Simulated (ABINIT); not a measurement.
TaC:

```
Ta C
1.0
     0.00000    2.22300    2.22300
     2.22300    0.00000    2.22300
     2.22300    2.22300    0.00000
Ta C
1 1
Direct
  0.00000 0.00000 0.00000
  0.50000 0.50000 0.50000
```

Base run:

| Property | Result |
| --- | --- |
| Program | ABINIT 10.8.3 (patched build) |
| Functional | PBE |
| Potentials or basis | JTH PAW PBE v2.0 |
| Cutoff | 517 eV |
| k mesh | 10 × 10 × 10 |
| Occupations | fermi-dirac, width 0.05 eV |
| Spin | no spin polarisation |
| Hubbard terms | Ta d U = 6 eV |

Its results: band gap on the k mesh none (metal or under the smearing width); pressure 23.6 GPa.

Q: The run is repeated on the same cell with these changes: hubbard terms from Ta d U = 6 eV to Ta d U = 0 eV. What comes out?

A: Band gap on the k mesh none (metal or under the smearing width); pressure 6.6 GPa.

Caveats: U without spin polarisation on a metal has little footing; the U is typed as a test and isn't derived for this compound.

Of two timed runs behind this (inputs of 2 atoms), the shorter needed 58 s of wall time and the longer 60 s, on one thread of Arm Neoverse V2. Launch command: `abinit run.abi > log 2>&1`. The hosts were shared with other jobs, which can slow a run.
